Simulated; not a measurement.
The system is SnAs.

```
CELL_PARAMETERS angstrom
0.00000 2.84050 2.84050
2.84050 0.00000 2.84050
2.84050 2.84050 0.00000
ATOMIC_POSITIONS crystal
Sn 0.00000 0.00000 0.00000
As 0.50000 0.50000 0.50000
```

Base run:

| Property | Result |
| --- | --- |
| Program | unnamed code |
| Functional | LDA |
| Potentials or basis | all-electron LAPW, scalar-relativistic |
| Cutoff | 228 eV (chosen from the basis error) |
| Basis error allowed | 0.001 eV/atom |
| k mesh | 8 × 8 × 8 |
| Occupations | fermi-dirac, width 0.05 eV |
| Spin | no spin polarisation |

Its results: pressure -0.3 GPa.

Problem. The run is repeated on the same cell with these changes: functional from LDA to revPBE. What comes out?

Solution. Pressure 6.1 GPa.

revPBE binds less tightly than LDA, so the same cell stands under more pressure.

Time and hardware: of two timed runs behind this (inputs of 2 atoms), the shorter needed 5.6 s of wall time and the longer 6.3 s, on one thread of AMD EPYC 9R45 (Zen 5). The hosts were shared, and the program was a development build.
